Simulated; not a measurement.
Crystal: YSb.

```
Sb Y
1.0
     0.00000    3.09500    3.09500
     3.09500    0.00000    3.09500
     3.09500    3.09500    0.00000
Sb Y
1 1
Direct
  0.00000 0.00000 0.00000
  0.50000 0.50000 0.50000
```

Base run:

- Program: an electronic-structure code
- Functional: RPBE
- Potentials or basis: built-in PAW
- Cutoff: 420 eV (not typed: the program's choice for these potentials)
- k mesh: 8 × 8 × 8
- Occupations: fermi-dirac, width 0.05 eV
- Spin: no spin polarisation

Its results: band gap on the k mesh none (metal or under the smearing width); pressure 2.1 GPa.

Task: After a change of settings the same cell gave: band gap on the k mesh none (metal or under the smearing width); pressure 0.6 GPa. Which change was it?
A. functional from RPBE to r2SCAN; cutoff from 420 eV (not typed: the program's choice for these potentials) to 500 eV (not typed: the program's choice for these potentials)
B. functional from RPBE to BLYP
C. functional from RPBE to revPBE
D. functional from RPBE to PBEsol

Result: A.

Caveats: spin-orbit coupling is left out, which moves the levels of the heavy elements; the PAW data sets come from PBE, with cores solved anew for the run's functional, which leaves a small shift of forces and pressure.

Wall-clock times with 2 atoms in the input: PBE single point, 0.96 s; BLYP band structure, 2 s; PBEsol band structure, 2.3 s; revPBE band structure, 2.3 s; RPBE band structure, 2.4 s; r2SCAN band structure, 6.8 s. They ran on 2 threads of Arm Neoverse V2. The times give a sense of scale, and aren't a controlled comparison. The hosts were shared with other jobs. The program was a development build.
